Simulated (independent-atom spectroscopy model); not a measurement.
# LiSO₃F: electron backscattering and penetration

Material: LiSO₃F, density 2.173 g/cm³ (from a cell in the Crystallography Open Database). Monte Carlo simulation with 6000 electron tracks, free-atom Dirac elastic cross sections and the Joy-Luo stopping power; no straggling, secondaries or channelling.

Input settings:

```yaml
task: "sem"
elements: ["Li", "S", "O", "F"]
counts: [1, 1, 3, 1]
density: 2.173   # g/cm^3
beam_energy: [3, 5, 25]   # keV
tilt: 60   # deg
```

Beam tilt 60° from the normal.

| beam (keV) | backscatter coefficient | mean exit energy / beam energy | depth holding 99 % of tracks (nm) | median deposition depth (nm) | radius holding 90 % of exits (nm) |
| --- | --- | --- | --- | --- | --- |
| 3 | 0.32 | 0.67 | 140 | 37 | 110 |
| 5 | 0.33 | 0.68 | 310 | 86 | 250 |
| 25 | 0.34 | 0.69 | 5300 | 1500 | 4000 |

Run: 0.66 s of CPU time on 1 thread of Intel(R) Xeon(R) Processor @ 2.60GHz (shared host), peak memory 0.87 GiB.
